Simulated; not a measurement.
The system is ZrS.

```
Zr S
1.0
     0.00000    2.62500    2.62500
     2.62500    0.00000    2.62500
     2.62500    2.62500    0.00000
Zr S
1 1
Direct
  0.00000 0.00000 0.00000
  0.50000 0.50000 0.50000
```

Base run:

```yaml
Program: an electronic-structure code
Functional: PBE
Potentials_or_basis: all-electron LAPW, relativistic spinors
Cutoff: 214 eV (chosen from the basis error)
Basis_error_allowed: 0.001 eV/atom
k_mesh: 7 × 7 × 7
Occupations: fermi-dirac, width 0.05 eV
Spin: spin-orbit coupling, no magnetisation
```

Its results: pressure -1.5 GPa.

Problem. The run is repeated on the same cell with these changes: functional from PBE to LDA. What comes out?

Solution. Pressure -9.0 GPa.

LDA binds more tightly than PBE, so the same cell stands under less pressure.

Caveats: the k mesh is thin for a metal, which can move the energy by tens of meV per atom.

Cost: of two timed runs behind this (inputs of 2 atoms), the shorter needed 47 s of wall time and the longer 52 s, on one thread of Arm Neoverse V2. The hosts were shared, and the program was a development build.
